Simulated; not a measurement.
**AlGaP₂: Sc on a Ga site**

Theory: DFT PBE, scalar-relativistic, plane waves, PAW. (420 eV cutoff, 3×3×3 k-mesh, Gaussian smearing of 0.01 eV, collinear spin in charge +1, -1 alone)

Host crystal, relaxed:

```xyz
4
Lattice="3.8961 0.0000 0.0000 0.0000 3.8961 0.0000 0.0000 0.0000 5.5020" Properties=species:S:1:pos:R:3 pbc="T T T"
Al    1.9480    1.9480    2.7510
Ga    0.0000    0.0000    0.0000
P     0.0000    1.9480    1.3819
P     1.9480    0.0000    4.1201
```

Supercell of 32 atoms, rows in host cell vectors: 0 2 1; 0 -2 1; 2 0 -1. Atoms relax at the host's cell, keeping the symmetry that the supercell leaves at the site. The cell is small, so energies carry finite-size errors of tenths of an eV. The host's Kohn–Sham gap is 1.63 eV. Atoms are taken from and returned to the elements' standard states. Charged cells are corrected for image charges with the computed static dielectric tensor (mean 11.6) and aligned with the host's potential at far atoms (alignment terms reach 0.14 eV; the program doubts the alignment in some charges, where it is up to 0.14 eV). No band-filling term is added, and the Fermi level counts from the host's valence band top.

Starting moments were lost in some runs.

Defect: Sc on a Ga site at (0.000, 0.000, 0.000) of the host cell.

Problem. What is the formation energy of the neutral defect?

Solution. -0.60 eV.

Problem. Does the neutral defect carry a moment, and how do its surroundings relax?

Solution. The neutral run had no spin polarisation, so a moment wasn't tested. The nearest neighbours before are 4 P at 2.39 Å; after relaxation the atoms near the site are 4 P at 2.52 Å; the largest move is 0.13 Å.

Problem. Charges +1, 0, -1 were computed. Which is stable where in the gap?

Solution. Among the charges computed the stable one is 0 at the valence band top and stays so across the gap. In charge +1, -1 the extra carrier would gain by moving to a band edge of the host, so it isn't bound in the gap. In charge +1, -1 the cell has partly filled bands: a level of the defect may be part filled, the carrier may sit in the host's bands, or levels may cross between the k points, so transitions that involve it are doubtful. Levels between neighbouring charges: (+1/0) -0.32 eV, (0/-1) 1.82 eV.

Run times: 8 of the runs behind this needed 1.9 s to 2 min of wall time each (median 27 s), on 1 to 4 threads of Arm Neoverse V1 or Intel Xeon Platinum 8259CL (Skylake/Cascade Lake), where recorded. Of these: PBE single point, 26 s on 4 threads; PBE relaxation (3 runs), 55 s to 2 min each on 4 threads. Launch command of the longest: `dft run input.yaml --threads 4 --pin off --max-ram 10240MiB --backend cpu --events-out ev --progress --plain --runs-dir out`. The times give a sense of scale, and aren't a controlled comparison. Some machines were shared, and the program was a development build.
